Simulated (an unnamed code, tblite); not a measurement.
LuCuTe$_{2}$: GFN1-xTB, run from Python

These are simulated results from tblite 0.8.0, not measurements. The cell began as a database structure and was relaxed with r2SCAN in plane waves (unnamed code). It may be hypothetical. All runs are without spin polarisation.

It is trigonal, P-3m1 (No. 164); conventional cell a = 4.193 Å, c = 6.633 Å, 25.25 Å³ an atom. Lu is surrounded by 6 Te at 3.01 Å; Cu is surrounded by 6 Te at 2.86 Å; Te is surrounded by 3 Cu at 2.86 Å and 3 Lu at 3.01 Å.

tblite solves periodic systems at the zone centre alone, so the script builds a cluster of 3×3×2 conventional cells (72 atoms), which folds in a coarse mesh of k points.

The script, run.py:

```python
import json
from ase import Atoms
from ase.build import make_supercell
from ase.units import Bohr, GPa, Hartree
from tblite.interface import Calculator

atoms = Atoms(['Lu', 'Cu', 'Te', 'Te'],
              cell=[[4.193279, -0.0, -0.0], [-2.09664, 3.631486, 0.0], [-0.0, 0.0, 6.633061]],
              scaled_positions=[[-0.0, -0.0, 0.0], [0.0, -0.0, 0.5], [0.333333, 0.666667, 0.270779], [0.666667, 0.333333, 0.729221]],
              pbc=True)
cluster = make_supercell(atoms, [[3, 0, 0], [0, 3, 0], [0, 0, 2]])
calc = Calculator('GFN1-xTB', cluster.numbers, cluster.positions / Bohr, lattice=cluster.cell[:] / Bohr, periodic=cluster.pbc)
calc.set('temperature', 0.02 / Hartree)
calc.set('max-iter', 150)
res = calc.singlepoint()
levels = res.get('orbital-energies') * Hartree
nv = round(res.get('orbital-occupations').sum() / 2)
cells = len(cluster) // len(atoms)
out = {'energy_per_cell': res.get('energy') * Hartree / cells, 'homo': levels[nv - 1], 'lumo': levels[nv],
       'stress': (-res.get('virial') * Hartree / cluster.get_volume() / GPa).tolist(), 'charges': res.get('charges')[:len(atoms)].tolist(), 'electrons': 2 * nv / cells}
json.dump(out, open('results.json', 'w'))
for key, value in out.items():
    print(key, value)
```

Command: `python run.py`.

What it printed:

```
------------------------------------------------------------
  cycle        total energy    energy error   density error
------------------------------------------------------------
      1     -236.6613694099  -2.3610334E+02   9.0248298E-01
      2     -240.9880426218  -4.3266732E+00   5.0178170E-01
      3     -240.8738456545   1.1419697E-01   2.1851082E-01
      4     -240.3111506286   5.6269503E-01   1.4774108E-01
      5     -240.9891393820  -6.7798875E-01   4.4449325E-02
      6     -241.0159640415  -2.6824659E-02   2.7658957E-02
      7     -241.0265341546  -1.0570113E-02   1.9339008E-02
      8     -241.0326097003  -6.0755457E-03   1.1525049E-02
      9     -241.0352028233  -2.5931230E-03   5.7036706E-03
     10     -241.0358144535  -6.1163018E-04   3.1670913E-03
     11     -241.0359863944  -1.7194093E-04   1.8470378E-03
     12     -241.0360614923  -7.5097961E-05   7.1630440E-04
     13     -241.0360749596  -1.3467215E-05   8.5281688E-05
     14     -241.0360751474  -1.8779679E-07   6.9811484E-06
------------------------------------------------------------

energy_per_cell -364.38476036851245
homo -8.835325324078568
lumo -7.807075114770104
stress [[-3.416150493228589, -9.076446545081026e-05, 1.4016493767557309e-05], [-9.076446545062267e-05, -3.4162584401044658, -1.5981741317060067e-05], [1.4016493767440839e-05, -1.5981741316806577e-05, -15.57373749822034]]
charges [0.6899545789027071, -0.25182155616168767, -0.2190802228255675, -0.21908774479216556]
electrons 26.0
```

The cycle table is in hartree for the whole cluster, and the lines after it are in eV (the energy for one cell). The printed stress is in GPa and positive in compression, and the pressure is its mean diagonal.

GFN1-xTB gives a gap of 1.03 eV. On the same cell, plane-wave PBE (unnamed code, 12×12×4 k points and the special points) gives a gap of 0.27 eV and r2SCAN a gap of 0.53 eV; on shared hosts these took about 25 and 58 core-seconds on the 4-atom cell. Spin-orbit coupling, left out in all these runs, can cut or reorder the gap by tenths of an eV, up to about 1 eV with Pb or Bi. xTB was fitted to molecules, so gaps, charges and pressures of solids can be far off, and the gap also depends on the size of the cluster.

The same script was run on cells scaled at fixed shape and fractional coordinates:

```
volume (Å³/atom)  energy (meV/atom)  pressure (GPa, positive in compression)  gap (eV)
           22.22              -55.4                                     2.87      0.92
           23.74              -51.9                                    -3.24      0.98
           25.25                0.0                                    -7.47      1.03
           26.77               85.5                                   -10.43      1.04
           28.28              194.5                                   -12.49      1.03
```

A Birch-Murnaghan fit puts the minimum at 22.86 Å³/atom, 9.5 % below the given cell, with a bulk modulus of 93.7 GPa at fixed shape.

xTB was fitted mostly to molecules, and a small cluster samples few k points, so gaps, pressures and kinks along a curve can be far from a solid's.

Spin-orbit coupling is left out, which matters wherever the heavy atoms make up the band edges.
